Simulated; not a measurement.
Crystal: HfO2.

```
Hf O
1.0
     0.00000    2.55750    2.55750
     2.55750    0.00000    2.55750
     2.55750    2.55750    0.00000
Hf O
1 2
Direct
  0.00000 0.00000 0.00000
  0.75000 0.75000 0.75000
  0.25000 0.25000 0.25000
```

Measurements of this composition are mostly on another form, of space group No. 14.

Base run:

```yaml
Program: an electronic-structure code
Functional: PBEsol
Potentials_or_basis: all-electron LAPW, scalar-relativistic
Cutoff: 343 eV (chosen from the basis error)
Basis_error_allowed: 0.002 eV/atom
k_mesh: 9 × 9 × 9
Occupations: fermi-dirac, width 0.05 eV
Spin: no spin polarisation
```

Its results: band gap on the k mesh 3.69 eV, indirect (least direct gap 3.81 eV); pressure -10.2 GPa.

Problem. The run is repeated on the same cell with these changes: functional from PBEsol to r2SCAN. What comes out?

Solution. Band gap on the k mesh 4.31 eV, indirect (least direct gap 4.42 eV); pressure -8.5 GPa.

r2SCAN gives the wider gap, since meta-GGAs in the generalised Kohn-Sham scheme recover part of the derivative discontinuity.

Caveats: spin-orbit coupling is left out, which moves the levels of the heavy elements; the mesh misses the band edges, which the band path finds closer together.

Wall times with 3 atoms in the input: PBEsol band structure, 11 s; r2SCAN band structure, 16 s. They ran on 2 threads of AMD EPYC 7R43 (Zen 3). Launch command: `dft run input.yaml --threads 2 --pin off --max-ram 8192MiB --backend cpu --events-out ev --progress --plain --runs-dir out`. Each time covers all that its run computed. The hosts were shared, and the program was a development build.
